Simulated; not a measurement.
PtSe2 (Sudovikovite) under changes of volume

One of the cells (20.265 Å³/atom); the others are scaled copies at fixed shape and fractional positions:

```
CELL_PARAMETERS angstrom
3.72400 0.00000 0.00000
-1.86200 3.22508 0.00000
0.00000 0.00000 5.06200
ATOMIC_POSITIONS crystal
Pt 0.00000 0.00000 0.00000
Se 0.66667 0.33333 0.75000
Se 0.33333 0.66667 0.25000
```

- Program: an electronic-structure code
- Functional: r2SCAN
- Potentials or basis: all-electron LAPW, inner shells corrected to Dirac's equation
- Cutoff: 342 eV (chosen from the basis error)
- Basis error allowed: 0.0005 eV/atom
- k mesh: 8 × 8 × 5
- Occupations: fermi-dirac, width 0.05 eV
- Spin: no spin polarisation
- Hubbard terms: Pt d U = 6 eV

| volume (Å³/atom) | energy over the lowest point (meV/atom) | pressure (GPa) | largest force (eV/Å) |
| --- | --- | --- | --- |
| 19.049 | 67.64 | 13.6 | 1.118 |
| 19.455 | 38.12 | 9.8 | 0.806 |
| 19.860 | 17.64 | 6.4 | 0.521 |
| 20.265 | ? | ? | ? |
| 20.671 | 0.00 | 0.7 | 0.021 |
| 21.076 | 1.19 | -1.6 | 0.198 |
| 21.481 | 8.11 | -3.8 | 0.399 |

Q: What does the run at 20.265 Å³/atom give?

A: Energy over the lowest point 5.22 meV/atom; pressure 3.4 GPa; largest force 0.260 eV/Å.

Worked out: A Birch-Murnaghan fit of order 3 (a polynomial in V^(-2/3)) to the other rows has its minimum at 20.79 Å³/atom with B0 = V·E''(V) = 126 GPa and B' = 4.8 at fixed shape and positions, which overstates the stiffness. It gives 5.24 meV/atom at 20.265 Å³/atom, against the run's 5.22, and -dE/dV = 3.4 GPa, against 3.4.

Energies are extrapolated to zero smearing.

Caveats: U is the effective U less J, on atomic orbitals that reach past the spheres; U without spin polarisation on a metal has little footing; forces of over 1 eV/Å show positions far from the minimum, so gaps and moduli don't describe the material at rest (some runs).

The runs don't all hold the same shells in valence.

Run times: 7 timed runs behind this (r2SCAN+U single point; inputs of 3 atoms) took 32 to 35 s of wall time each (median 34 s), on 2 threads of Arm Neoverse V2. Launch command: `dft run input.yaml --threads 2 --pin off --max-ram 5120MiB --backend cpu --events-out ev --progress --plain --runs-dir out`. The hosts were shared, so the times are rough. The program was a development build.
